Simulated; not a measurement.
Relax this structure to zero stress and force, keeping its symmetry:

```cif
data_structure
_symmetry_space_group_name_H-M 'R-3m:H'
_symmetry_Int_Tables_number 166
_cell_length_a 4.0260
_cell_length_b 4.0260
_cell_length_c 20.4930
_cell_angle_alpha 90.000
_cell_angle_beta 90.000
_cell_angle_gamma 120.000
_cell_volume 287.66
loop_
_atom_site_label
_atom_site_type_symbol
_atom_site_symmetry_multiplicity
_atom_site_Wyckoff_symbol
_atom_site_fract_x
_atom_site_fract_y
_atom_site_fract_z
_atom_site_occupancy
Ba1 Ba 6 c 0.33333 0.66667 0.90671 1
H1 H 3 a 0.00000 0.00000 0.00000 1
N1 N 3 b 0.66667 0.33333 0.83333 1
```

The calculation used an electronic-structure code, DFT PBE, scalar-relativistic, plane waves, PAW.

Cutoff 420 eV; k points 9×9×9 on the computed 4-atom cell (Γ-centred); Gaussian smearing, width 0.02 eV; no spin polarisation.

Q: What does it relax to?

A: The volume increases by 0.25 Å³/atom to 24.22 Å³/atom, and the energy falls by 0.7 meV/atom. Final structure:
```cif
data_structure
_symmetry_space_group_name_H-M 'R-3m:H'
_symmetry_Int_Tables_number 166
_cell_length_a 4.0226
_cell_length_b 4.0226
_cell_length_c 20.7384
_cell_angle_alpha 90.000
_cell_angle_beta 90.000
_cell_angle_gamma 120.000
_cell_volume 290.61
loop_
_atom_site_label
_atom_site_type_symbol
_atom_site_symmetry_multiplicity
_atom_site_Wyckoff_symbol
_atom_site_fract_x
_atom_site_fract_y
_atom_site_fract_z
_atom_site_occupancy
Ba1 Ba 6 c 0.33333 0.66667 0.90582 1
H1 H 3 a 0.00000 0.00000 0.00000 1
N1 N 3 b 0.66667 0.33333 0.83333 1
```

Cost: 1 run of about 0.77 core-minutes, on Arm Neoverse V2 (shared hosts).